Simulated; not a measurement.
Write the native input for the unnamed code that does the following.

| Property | Result |
| --- | --- |
| Task | single point |
| Functional | PBE |
| Potentials or basis | all-electron LAPW, scalar-relativistic |
| Cutoff | 166 eV (chosen from the basis error) |
| Basis error allowed | 0.002 eV/atom |
| k mesh | 7 × 7 × 7 |
| Occupations | gaussian, width 0.02 eV |
| Spin | no spin polarisation |

Ca2AsI:

```
As Ca I
1.0
     2.19850    1.26930    7.43000
    -2.19850    1.26930    7.43000
     0.00000   -2.53861    7.43000
As Ca I
1 2 1
Direct
  0.50000 0.50000 0.50000
  0.23130 0.23130 0.23130
  0.76870 0.76870 0.76870
  0.00000 0.00000 0.00000
```

The cell isn't the ideal one: the cell as VASP's run set it.

These files were run (other wordings do the same):

input.yaml

```yaml
crystal:
  lattice:
    - [2.1985, 1.2693045668, 7.43]
    - [-2.1985, 1.2693045668, 7.43]
    - [0.0, -2.5386091336, 7.43]
  atoms:
    - { symbol: As, position: [0.5, 0.5000000001, 0.5] }
    - { symbol: Ca, position: [0.2313, 0.2313000001, 0.2313] }
    - { symbol: Ca, position: [0.7687, 0.7686999999, 0.7687] }
    - { symbol: I, position: [0.0, 0.0, 0.0] }
kpoints:
  mp_grid: { grid: [7, 7, 7] }
scf:
  occupations: { method: gaussian, width: 0.02 }
hamiltonian:
  xc: pbe
  pseudopotentials: { kind: all_electron, lapw: { basis_error: 0.002 } }
output:
  forces: true
  stress: true
  eigenvalues: true
```

Potentials or basis: all-electron LAPW, scalar-relativistic.

The run is started by

```bash
$ dft run input.yaml --threads 2 --pin off --max-ram 6144MiB --backend cpu --events-out ev --progress --plain --runs-dir out
```

It gave:

The pressure is 0.3 GPa and the largest force is 0.008 eV/Å. The band gap on the k mesh is 1.60 eV, indirect (least direct gap 1.89 eV).

Caveat: spin-orbit coupling is left out, which moves the levels of the heavy elements; an odd mesh through Γ misses points on the zone boundary, where band edges often lie.

It took 14 s on 2 threads of Arm Neoverse V2 (shared host), peak memory 0.45 GiB.
